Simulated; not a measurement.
## PtSe2: zone-centre modes at 11 GPa

Method: DFT PBEsol, scalar-relativistic, plane waves, PAW. Cutoff 420 eV, 12×12×8 k-points (Γ-centred), Fermi-Dirac smearing of 0.15 eV. No spin polarisation. Phonons by linear response, acoustic sum rule imposed.

The cell, relaxed at 11 GPa:
```yaml
crystal:
  lattice:
    - [3.69983, 0.00000, 0.00000]
    - [-1.84992, 3.20415, 0.00000]
    - [0.00000, 0.00000, 4.45606]
  atoms:
    - { symbol: Pt, position: [0.00000, 0.00000, 0.00000] }
    - { symbol: Se, position: [0.33333, 0.66667, 0.28124] }
    - { symbol: Se, position: [0.66667, 0.33333, 0.71876] }
```

In a metal, frequencies and elastic constants depend on the k mesh and the smearing, soft modes and shear constants most. Spin–orbit coupling is left out, which matters for heavy elements. A semilocal functional can close a gap that the real compound has.

**Question.** Is this structure stable against zone-centre distortions?

**Answer.** Yes, at Γ: no optical mode is imaginary. Strains and other wave vectors aren't tested by this run.

**Question.** List the optical modes at Γ (i marks imaginary ones).

**Answer.**
```csv
frequency (cm⁻¹),degeneracy
168,2
227,1
232,1
235,2
```

Cost: 1 run of about 2.6 core-minutes, on Intel Xeon Platinum 8488C (Sapphire Rapids) (shared hosts).